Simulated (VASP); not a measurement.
The system is Al2O3.

```
Al O
1.0
     2.39880    1.38495    4.46271
    -2.39880    1.38495    4.46271
     0.00000   -2.76990    4.46271
Al O
4 6
Direct
  0.69320 0.69320 0.69320
  0.30680 0.30680 0.30680
  0.50000 0.50000 0.50000
  0.00000 0.00000 0.00000
  0.10797 0.39604 0.72036
  0.27964 0.89203 0.60396
  0.60396 0.27964 0.89203
  0.39604 0.72036 0.10797
  0.72036 0.10797 0.39604
  0.89203 0.60396 0.27964
```

Measurements of this composition are mostly on another form, of space group No. 167.

| Quantity | Value |
| --- | --- |
| Program | VASP 6.6.1 |
| Task | relaxation of cell and atoms |
| Functional | PBE |
| Potentials or basis | VASP PAW PBE potentials, release 64 (Al, O) |
| Cutoff | 580 eV |
| k mesh | 7 × 7 × 7 |
| Occupations | fermi-dirac, width 0.05 eV |
| Spin | no spin polarisation |

At the start: pressure 7.7 GPa; volume 8.90 Å³/atom.

Where does the relaxation end?

Over 6 steps the energy falls by 7.2 meV/atom and the volume is 9.20 Å³/atom (+3.4 %); space group R-3 (No. 148, to 0.05 Å).

The path:
```csv
step,energy change (eV),largest force (eV/Å),pressure (GPa),volume (Å³)
1,0.0000,0.2436,7.72,88.96
2,-0.0029,0.4185,-6.41,94.59
3,-0.0693,0.1112,0.18,91.74
4,-0.0713,0.0278,0.00,91.95
5,-0.0713,0.0289,-0.02,91.97
6,-0.0715,0.0188,0.04,91.97
```

Final structure:
```xyz
10
Lattice="2.4242 1.3996 4.5180 -2.4242 1.3996 4.5180 0.0000 -2.7992 4.5180" Properties=species:S:1:pos:R:3 pbc="T T T"
Al    0.0000    0.0000    9.3993
Al    0.0000    0.0000    4.1547
Al    0.0000    0.0000    6.7770
Al    0.0000    0.0000    0.0000
O    -0.6993   -1.3114    5.5325
O    -1.4854   -0.0501    8.0215
O     0.7861   -1.2613    8.0215
O    -0.7861    1.2613    5.5325
O     1.4854    0.0501    5.5325
O     0.6993    1.3114    8.0215
```

The PBE cell relaxation behind this (10 atoms in its input) needed 6.8 min on one MPI rank of Intel Xeon 6975P-C (Granite Rapids). Command: `mpirun -np 1 vasp_std > vasp.out`. The host was shared, so the time is rough.
